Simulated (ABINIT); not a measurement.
# InP (P6_3mc) in ABINIT: reference runs, part 2 of 2

ABINIT 10.8.3 (patched build). Earlier steps stand in the parts before.

### Step 3. Single point, PBE (atoms moved at random, drawn with an rms of 0.05 Å)

The input, run.abi:

```
# Pseudopotentials
pp_dirpath "./"
pseudos "In.GGA_PBE-JTH.xml, P.GGA_PBE-JTH.xml"

# Structure
acell 4.1681106533 4.1681106532 6.83999007 Angstrom
rprim
     1.0000000000     0.0000000000     0.0000000000
    -0.5000000000     0.8660254038     0.0000000000
     0.0000000000     0.0000000000     1.0000000000
ntypat 2
znucl 49 15
natom 4
typat 1 1 2 2
xred
     0.3224180000     0.6639400000     0.0104460000
     0.6614940000     0.3226800000     0.5011920000
     0.3433090000     0.6647450000     0.3725540000
     0.6745280000     0.3454040000     0.8766760000
chkprim 0
chksymtnons 0
tolsym 1.0e-6

# Plane-wave basis
ecut 22.0
pawecutdg 44.0

# k points
kptopt 1
ngkpt 7 7 4
nshiftk 1
shiftk 0.0 0.0 0.0

# Exchange and correlation
ixc 11

# Bands and occupations
nband 22
occopt 3
tsmear 0.05 eV

# SCF cycle
nstep 100
tolvrs 1.0e-9

# Output
iomode 3
prtwf 0
prtden 0
prteig 0
prtebands 0
enunit 1
```

Potentials or basis: JTH PAW PBE v2.0.

Launch:

```bash
$ abinit run.abi > log 2>&1
```

run.abo:

```text
.Version 10.8.3 of ABINIT
 Symmetries : space group P1 (#  1); Bravais aP (primitive triclinic)
================================================================================
 Values of the parameters that define the memory need of the present run
     intxc =       0    ionmov =       0      iscf =      17    lmnmax =      18
     lnmax =       6     mgfft =      60  mpssoang =       3    mqgrid =    3860
     natom =       4  nloc_mem =       2    nspden =       1   nspinor =       1
    nsppol =       1      nsym =       1    n1xccc =       1    ntypat =       2
    occopt =       3   xclevel =       2
       mpw =        3446          nfft =       77760          nkpt =          99
 PAW method is used; the additional fine FFT grid is defined by:
   mgfftf=        80    nfftf =    184320
================================================================================
================================================================================

--------------------------------------------------------------------------------
------------- Echo of variables that govern the present computation ------------
--------------------------------------------------------------------------------
 -outvars: echo values of preprocessed input variables --------
            acell      7.8765875972E+00  7.8765875970E+00  1.2925707936E+01 Bohr
              amu      1.14820000E+02  3.09737620E+01
          chkprim           0
      chksymtnons           0
             ecut      2.20000000E+01 Hartree
           enunit           1
                       outvar_i_n : Printing only first  50 k-points.
              ixc          11
                       outvar_i_n : Printing only first  50 k-points.
         kptrlatt        7    0    0      0    7    0      0    0    4
          kptrlen      5.17028317E+01
            natom           4
            nband          22
            ngfft          36      36      60
          ngfftdg          48      48      80
             nkpt          99
            nstep         100
             nsym           1
           ntypat           2
                       prtocc : prtvol=0, do not print more k-points.
           occopt           3
        pawecutdg      4.40000000E+01 Hartree
         pawxcdev           0
           prtden           0
        prtebands           0
           prteig           0
            prtwf           0
            rprim      1.0000000000E+00  0.0000000000E+00  0.0000000000E+00
                      -5.0000000000E-01  8.6602540380E-01  0.0000000000E+00
                       0.0000000000E+00  0.0000000000E+00  1.0000000000E+00
          spgroup           1
           tolsym      1.00000000E-06
           tolvrs      1.00000000E-09
           tsmear      1.83746611E-03 Hartree
            typat      1  1  2  2
           useylm           1
                       outvars : Printing only first  50 k-points.
           xangst     -3.9813792927E-02  2.3966173871E+00  7.1450536271E-02
                       2.0846972157E+00  1.1647746761E+00  3.4281483032E+00
                       4.5584542193E-02  2.3995231873E+00  2.5482656605E+00
                       2.0916662967E+00  1.2468012651E+00  5.9964551346E+00
            xcart     -7.5237164666E-02  4.5289504901E+00  1.3502194510E-01
                       3.9395067931E+00  2.2011051362E+00  6.4782614120E+00
                       8.6142300320E-02  4.5344416567E+00  4.8155241945E+00
                       3.9526764476E+00  2.3561129245E+00  1.1331657931E+01
             xred      3.2241800000E-01  6.6394000000E-01  1.0446000000E-02
                       6.6149400000E-01  3.2268000000E-01  5.0119200000E-01
                       3.4330900000E-01  6.6474500000E-01  3.7255400000E-01
                       6.7452800000E-01  3.4540400000E-01  8.7667600000E-01
            znucl       49.00000   15.00000

================================================================================

 chkinp: Checking input parameters for consistency.

================================================================================
[... 129 lines left out ...]
       0.343309000000      0.664745000000      0.372554000000
       0.674528000000      0.345404000000      0.876676000000
 rms dE/dt=  7.9173E-02; max dE/dt=  1.9550E-01; dE/dt below (all hartree)
    1      -0.056934437726     -0.019773544698      0.195499719570
    2      -0.048336878850     -0.007301587138     -0.032043092178
    3       0.049314570233      0.002926209970     -0.153739153795
    4       0.056295661066      0.025328957667     -0.007974664808

 cartesian coordinates (angstrom) at end:
    1     -0.03981379292712     2.39661738706700     0.07145053627122
    2      2.08469721570674     1.16477467611347     3.42814830316344
    3      0.04558454219305     2.39952318728477     2.54826566053878
    4      2.09166629672020     1.24680126511807     5.99645513460732

 cartesian forces (hartree/bohr) at end:
    1      0.00723906967367     0.00712151043629    -0.01509116702431
    2      0.00614753621831     0.00466293572959     0.00251272847378
    3     -0.00625014842337    -0.00399425653779     0.01192776881183
    4     -0.00713645746860    -0.00779018962808     0.00065066973869
 frms,max,avg= 7.6705166E-03 1.5091167E-02  -1.076E-05 -4.946E-05 -3.371E-05 h/b

 cartesian forces (eV/Angstrom) at end:
    1      0.37224792947748     0.36620279043636    -0.77601900954665
    2      0.31611902244529     0.23977779588736     0.12920969321620
    3     -0.32139555418144    -0.20539292934332     0.61335053309989
    4     -0.36697139774133    -0.40058765698040     0.03345878323056
 frms,max,avg= 3.9443382E-01 7.7601901E-01  -5.531E-04 -2.543E-03 -1.733E-03 e/A
 length scales=  7.876587597216  7.876587597027 12.925707936229 bohr
              =  4.168110653300  4.168110653200  6.839990070000 angstroms
 Fermi (or HOMO) energy (eV) =   4.86780   Average Vxc (eV)=  -9.18810
 Eigenvalues (   eV  ) for nkpt=  99  k points:
 kpt#   1, nband= 22, wtk=  0.00510, kpt=  0.0000  0.0000  0.0000 (reduced coord)
  -9.83168   -9.73759   -9.72602   -9.71593   -9.64938   -9.62868   -9.60655   -9.60532
  -9.52427   -9.52242   -6.93125   -5.22701   -1.29350    3.46103    3.49562    4.29567
   4.54901    4.58369    5.12587    5.77914    8.39695    8.46437
 prteigrs : prtvol=0 or 1, do not print more k-points.

--- !EnergyTerms
iteration_state     : {dtset: 1, }
comment             : Components of total free energy in Hartree
kinetic             :  3.29420897409297E+01
hartree             :  4.81248003232403E+01
xc                  : -1.96208388888244E+01
Ewald energy        : -8.89378482479697E+01
psp_core            :  2.70501545137493E+00
local_psp           : -1.30656407858702E+02
PAW spherical_terms :  2.60014709572471E+01
internal            : -1.29441718522704E+02
'-kT*entropy'       : -1.44115778095802E-06
total_energy        : -1.29441719963862E+02
total_energy_eV     : -3.52228863828076E+03
...

--- !EnergyTermsDC
iteration_state     : {dtset: 1, }
comment             : '"Double-counting" decomposition of free energy'
band_energy         : -7.13908195656195E+00
Ewald energy        : -8.89378482479697E+01
psp_core            :  2.70501545137493E+00
xc_dc               : -5.34990836279496E+01
PAW spherical_terms :  1.74292818745713E+01
internal            : -1.29441716506535E+02
'-kT*entropy'       : -1.44115778095802E-06
total_energy_dc     : -1.29441717947693E+02
total_energy_dc_eV  : -3.52228858341800E+03
...

--- !EnergyTermsWithPAWCore
iteration_state     : {dtset: 1, }
comment             : 'Components of total free energy, including PAW core contributions'
Total energy        : -1.24476734084088E+04
Total energy DC     : -1.24476734063926E+04
Total energy (eV)   : -3.38718448980039E+05
Total energy DC (eV): -3.38718448925176E+05
...

 Cartesian components of stress tensor (hartree/bohr^3)
  sigma(1 1)= -5.27656575E-05  sigma(3 2)= -2.10014019E-05
  sigma(2 2)= -3.41174212E-05  sigma(3 1)= -2.67936325E-05
  sigma(3 3)= -1.04938452E-04  sigma(2 1)=  1.12830049E-06

-Cartesian components of stress tensor (GPa)         [Pressure=  1.8812E+00 GPa]
- sigma(1 1)= -1.55241924E+00  sigma(3 2)= -6.17882576E-01
- sigma(2 2)= -1.00376919E+00  sigma(3 1)= -7.88295883E-01
- sigma(3 3)= -3.08739585E+00  sigma(2 1)=  3.31957464E-02

== END DATASET(S) ==============================================================
================================================================================

 -outvars: echo values of variables after computation  --------
            acell      7.8765875972E+00  7.8765875970E+00  1.2925707936E+01 Bohr
           etotal     -1.2944171795E+02
            fcart      7.2390696737E-03  7.1215104363E-03 -1.5091167024E-02
                       6.1475362183E-03  4.6629357296E-03  2.5127284738E-03
                      -6.2501484234E-03 -3.9942565378E-03  1.1927768812E-02
                      -7.1364574686E-03 -7.7901896281E-03  6.5066973869E-04
            rprim      1.0000000000E+00  0.0000000000E+00  0.0000000000E+00
                      -5.0000000000E-01  8.6602540380E-01  0.0000000000E+00
                       0.0000000000E+00  0.0000000000E+00  1.0000000000E+00
           strten     -5.2765657529E-05 -3.4117421237E-05 -1.0493845207E-04
                      -2.1001401909E-05 -2.6793632465E-05  1.1283004878E-06
           xangst     -3.9813792927E-02  2.3966173871E+00  7.1450536271E-02
                       2.0846972157E+00  1.1647746761E+00  3.4281483032E+00
                       4.5584542193E-02  2.3995231873E+00  2.5482656605E+00
                       2.0916662967E+00  1.2468012651E+00  5.9964551346E+00
             xred      3.2241800000E-01  6.6394000000E-01  1.0446000000E-02
                       6.6149400000E-01  3.2268000000E-01  5.0119200000E-01
                       3.4330900000E-01  6.6474500000E-01  3.7255400000E-01
                       6.7452800000E-01  3.4540400000E-01  8.7667600000E-01
 Calculation completed.
```

It took 5.2 min on 1 thread of Arm Neoverse V1, shared host; peak memory 0.34 GiB.

Results:

| Quantity | Value |
| --- | --- |
| Free energy | -3522.2886 eV |
| Pressure | 1.9 GPa |
| Largest force | 0.935 eV/Å |
| Band gap on the k mesh | 0.54 eV, direct |
| Valence electrons inside the program's atomic spheres | In 11.24, 11.21; P 1.57, 1.56 |

Forces on the atoms (eV/Å):
```
In   0.372  0.366 -0.776
In   0.316  0.240  0.129
P   -0.321 -0.205  0.613
P   -0.367 -0.401  0.033
```

Levels at points of the mesh, in eV from the valence-band top:
| k point | band 16 | band 17 | band 18 | band 19 | band 20 | band 21 |
| --- | --- | --- | --- | --- | --- | --- |
| (0.00, 0.00, 0.00) | -0.29 | -0.03 | 0.00 | 0.54 | 1.20 | 3.81 |
| (0.00, 0.00, 0.50) | -0.71 | -0.56 | -0.40 | 1.64 | 1.82 | 4.29 |

Caveat: spin-orbit coupling is left out, which moves the levels of the heavy elements.
